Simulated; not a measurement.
Runs of the program on YN. The structure is cubic, space group F-43m (No. 216). The conventional cell has a = 5.296 Å, b = 5.296 Å, c = 5.296 Å, α = 90.00°, β = 90.00°, γ = 90.00°. Around Y (site symmetry -43m) lie 4 N at 2.29 Å. Around N (site symmetry -43m) lie 4 Y at 2.29 Å. The cell comes from a database or a generator and needn't be the stable form of this composition.

```tsv
task	level	k mesh	cutoff (eV)	points for each segment of the path	gap on the mesh (eV)	pressure (GPa)
band structure	HSE06	6 × 6 × 6	420	4	3.02	-
band structure	PBE0	6 × 6 × 6	420	4	3.70	-
band structure	r2SCAN	9 × 9 × 9	500	14	2.53	-1.9
band structure	LDA	9 × 9 × 9	420	14	(b)	(a)
```

Alike in all rows: potentials or basis built-in PAW; no spin polarisation; cell as given; smearing fermi-dirac 0.05 eV.

Estimate the missing entries.

(a) -7.1; (b) 2.01.

Caveats: the PAW data sets come from PBE, with cores solved anew for the run's functional, which leaves a small shift of forces and pressure; the k mesh misses the band edges, so the gap on the mesh is wider than the one along the path (some runs).

A k mesh can miss the band edges, and the runs leave out spin-orbit coupling on Y.

Not every run made on this cell is shown here.

Cost: 4 timed runs behind this (inputs of 2 atoms) needed 3.5 s to 2.3 min of wall time each, on 2 threads of AMD EPYC 7R13 (Zen 3) or Arm Neoverse V1, plus one NVIDIA H100 GPU for one of the runs. The hosts were shared with other jobs. The program was a development build.
